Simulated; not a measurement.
Theory: DFT PBE, scalar-relativistic, plane waves, PAW. Settings: cutoff 420 eV, Γ-centred meshes no coarser than 0.19 Å⁻¹ for metals and 0.3 Å⁻¹ for insulators (2π included), Gaussian smearing.

Temperature and zero-point effects are left out. Larger cells and other orderings weren't all tried, so the list isn't exhaustive. For metals, differences of a few meV/atom aren't resolved. No run is spin-polarised.

5 distinct structures were compared, and only named types are asked about.

(1) Which is lower for SnSe, the nickel arsenide (Sn on Ni sites) or the CoSn (Sn on Co sites) structure, and by how much?

(2) Which is lower for SnSe, the GeS or the nickel arsenide (Sn on Ni sites) structure, and by how much?

(3) Which is lower for SnSe, the GeS or the CoSn (Sn on Co sites) structure, and by how much?

## Answers

(1) The nickel arsenide (Sn on Ni sites) structure, by 247 meV/atom. It takes 28.3 Å³/atom against 29.2.

(2) The GeS structure, by 66 meV/atom. It takes 28.3 Å³/atom against 28.3.

(3) The GeS structure, by 313 meV/atom. It takes 28.3 Å³/atom against 29.2.

Time and hardware: 8 of the runs behind this (PBE cell relaxation; inputs of 2 to 8 atoms) took 8.3 s to 3.8 min of wall time each (median 76 s), on 1 to 4 threads of various Arm Neoverse and Intel Xeon processors (where recorded). Some hosts were shared with other jobs. The program was a development build.
